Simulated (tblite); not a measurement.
Settings test, tblite on HgBr

Simulated with tblite 0.8.0. This is a test of settings. The cell began as a measured structure and was relaxed with r2SCAN+rVV10 in plane waves (unnamed code). All runs are without spin polarisation.

Space group I4/mmm (No. 139), tetragonal; a = 4.606 Å, c = 11.261 Å in the conventional setting, 29.86 Å³ an atom. Hg has 1 Hg at 2.58 Å and 1 Br at 2.58 Å; Br has 1 Hg at 2.58 Å.

The base run uses GFN1-xTB on a cluster of 32 atoms.

```python
import json
from ase import Atoms
from ase.build import make_supercell
from ase.units import Bohr, GPa, Hartree
from tblite.interface import Calculator

atoms = Atoms(['Hg', 'Hg', 'Br', 'Br'],
              cell=[[-2.30286954, 2.30286954, 5.63045322], [2.30286954, -2.30286954, 5.63045322], [2.30286954, 2.30286954, -5.63045322]],
              scaled_positions=[[0.114459408, 0.114459408, 0.0], [0.885540592, 0.885540592, 0.0], [0.344004476, 0.344004476, 0.0], [0.655995524, 0.655995524, 0.0]],
              pbc=True)
cluster = make_supercell(atoms, [[0, 2, 2], [2, 0, 2], [1, 1, 0]])
calc = Calculator('GFN1-xTB', cluster.numbers, cluster.positions / Bohr, lattice=cluster.cell[:] / Bohr, periodic=cluster.pbc)
calc.set('temperature', 0.02 / Hartree)
calc.set('max-iter', 150)
res = calc.singlepoint()
levels = res.get('orbital-energies') * Hartree
nv = round(res.get('orbital-occupations').sum() / 2)
cells = len(cluster) // len(atoms)
out = {'energy_per_cell': res.get('energy') * Hartree / cells, 'homo': levels[nv - 1], 'lumo': levels[nv],
       'stress': (-res.get('virial') * Hartree / cluster.get_volume() / GPa).tolist(), 'charges': res.get('charges')[:len(atoms)].tolist(), 'electrons': 2 * nv / cells}
json.dump(out, open('results.json', 'w'))
for key, value in out.items():
    print(key, value)
```

Command: `python run.py`. It took 1.1 s on 1 thread of Arm Neoverse V1 (shared host), peak memory 0.099 GiB.

It converged with a gap of 2.38 eV and a pressure of 1.95 GPa (positive in compression). xTB was fitted to molecules, so gaps, charges and pressures of solids can be far off.

Each further run moved one setting: mixer-damping (damping of the charge mixer); temperature (electronic temperature in eV); accuracy (scale of the thresholds); max-iter (limit on cycles); cluster (size of the cluster in conventional cells). Changes are from the base run, which isn't itself converged in every setting; energies of another Hamiltonian, functional, basis or charge aren't compared, and those at a high electronic temperature are mostly its entropy term.

```json
{"setting": "mixer-damping = 0.1", "how it ended": "converged", "gap change (eV)": "0.00", "energy change (meV/atom)": "0.0", "pressure change (GPa)": "0.00", "time (s)": "1.1"}
{"setting": "temperature = 0.001", "how it ended": "converged", "gap change (eV)": "0.00", "energy change (meV/atom)": "0.0", "pressure change (GPa)": "0.00", "time (s)": "1.1"}
{"setting": "accuracy = 0.01", "how it ended": "converged", "gap change (eV)": "0.00", "energy change (meV/atom)": "0.0", "pressure change (GPa)": "0.00", "time (s)": "1.1"}
{"setting": "max-iter = 2 (poor on purpose)", "how it ended": "not converged", "gap change (eV)": "–", "energy change (meV/atom)": "–", "pressure change (GPa)": "–", "time (s)": "1.1"}
{"setting": "cluster = 1x1x1 (poor on purpose)", "how it ended": "converged", "gap change (eV)": "0.58", "energy change (meV/atom)": "-293.8", "pressure change (GPa)": "-2.01", "time (s)": "0.76"}
{"setting": "cluster = 3x3x2", "how it ended": "converged", "gap change (eV)": "0.22", "energy change (meV/atom)": "7.8", "pressure change (GPa)": "-0.21", "time (s)": "5.6"}
```

mixer-damping = 0.1 changes nothing that matters here. temperature = 0.001 changes nothing that matters here. accuracy = 0.01 changes nothing that matters here. With max-iter = 2 the cycle ended unconverged.

The end of the log, shortened, for max-iter = 2:

```
------------------------------------------------------------
  cycle        total energy    energy error   density error
------------------------------------------------------------
      1     -77.24815784277  -7.7084529E+01   4.9764826E-01
      2     -77.47521857604  -2.2706073E-01   2.7492253E-01
------------------------------------------------------------
 total:                                   0.442 sec
tblite.exceptions.TBLiteRuntimeError: SCF not converged in 2 cycles
```

Spin-orbit coupling is left out; in compounds of Pb, Bi, Tl or Hg it can lower a gap by up to about 1 eV, split its edges or invert the bands.
